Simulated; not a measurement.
## How much do the gradients of KH3F4 depend on the method?

Cell: a Materials Project structure (computed, not necessarily an observed phase), atoms as given.

Space group R-3c:H (No. 167); a = 7.4032, c = 11.4478 Å, γ = 120.00°.

| site | Wyckoff | site symmetry | x | y | z |
| --- | --- | --- | --- | --- | --- |
| K | 6b | -3. | 0.0000 | 0.0000 | 0.0000 |
| H | 18e | .2 | 0.1903 | 0.1903 | 0.2500 |
| F9 | 18e | .2 | 0.3333 | 0.9901 | 0.4167 |
| F13 | 6a | 32 | 0.0000 | 0.0000 | 0.2500 |

One atom of each set is listed; the run and its k-mesh use a cell of 16 atoms with edges of 5.73, 5.73, 5.73 Å.

First run. All values are calculated (DFT, PBE, plane waves and PAW, scalar-relativistic, 420 eV cutoff, Γ-centred 4×4×4 k-points, Fermi–Dirac smearing 0.02 eV), not measured.

| site | V_zz (10²¹ V/m²) | η |
| --- | --- | --- |
| K | 1.19 | 0.00 |
| H | 2.54 | 0.01 |
| F9 | 18.12 | 0.06 |
| F13 | -6.60 | 0.00 |

Second run. The same atoms and settings, except that the functional is r2SCAN and the cutoff is 500 eV.

Task: What does the second run give?

Result: 

| site | V_zz | η | change of V_zz |
| --- | --- | --- | --- |
| K | 1.29 | 0.00 | +0.10 |
| H | 2.40 | 0.01 | -0.14 |
| F9 | 18.50 | 0.05 | +0.38 |
| F13 | -6.53 | 0.00 | +0.07 |

The largest change of V_zz is on F9, from 18.12 to 18.50. In per cent, |V_zz| changes by +9 on K, -6 on H, -1 to +2 on F (all sites that start above 0.5).

For the first run: The largest force is 0.3 eV/Å, so the atoms aren't at the calculated equilibrium and relaxing them would move these values.

Run times: of two timed runs behind this (inputs of 16 atoms), the shorter took 11 s of wall time and the longer 28 s, on one thread of Arm Neoverse V2. Launch command: `dft run input.yaml --threads 1 --pin off --max-ram 2560MiB --backend cpu --events-out ev --progress --plain --runs-dir out`. The hosts were shared, and the program was a development build.
